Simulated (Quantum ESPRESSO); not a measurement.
## CuCl under changes of volume

One of the cells (19.535 Å³/atom); the others are scaled copies at fixed shape and fractional positions:

```
Cu Cl
1.0
     1.91716    1.10687    3.06856
    -1.91716    1.10687    3.06856
     0.00000   -2.21374    3.06856
Cu Cl
1 1
Cartesian
  0.0000 0.0000 9.0887
  0.0000 0.0000 2.2619
```

The cell is a database's computed one.

| Property | Result |
| --- | --- |
| Program | Quantum ESPRESSO 7.5 |
| Functional | LDA |
| Potentials or basis | GBRV 1.5 LDA |
| Cutoff | 762 eV |
| Density cutoff | 6095 eV |
| k mesh | 9 × 9 × 9 |
| Occupations | fermi-dirac, width 0.05 eV |
| Spin | no spin polarisation |

```tsv
volume (Å³/atom)	energy over the lowest point (meV/atom)	pressure (GPa)	gap on the mesh (eV)
18.363	0.00	-2.6	0.51
18.754	7.35	-3.8	0.47
19.144	17.52	-4.9	0.43
19.535	?	?	?
19.926	44.89	-6.6	0.36
20.316	61.50	-7.3	0.32
20.707	79.75	-7.9	0.29
```

Q: What does the run at 19.535 Å³/atom give?

A: Energy over the lowest point 30.13 meV/atom; pressure -5.8 GPa; gap on the mesh 0.39 eV.

Worked out: A Birch-Murnaghan fit of order 3 (a polynomial in V^(-2/3)) to the other rows has no minimum within the range. It gives 30.13 meV/atom at 19.535 Å³/atom, against the run's 30.13, and -dE/dV = -5.6 GPa, against -5.8. A straight line through the other rows of the gap, of slope -1.84 eV per unit of ln V (its deformation potential), gives 0.39 eV, against the run's 0.39.

Energies are extrapolated to zero smearing.

Run times: 7 timed runs behind this (LDA single point; inputs of 2 atoms) took 48 to 55 s of wall time each (median 52 s), on 2 MPI ranks of Intel Xeon Platinum 8259CL (Skylake/Cascade Lake). Launch command: `OMP_NUM_THREADS=1 mpirun -n 2 pw.x -nk 2 -in pw.in > pw.out`. The hosts were shared with other jobs, which can slow a run.
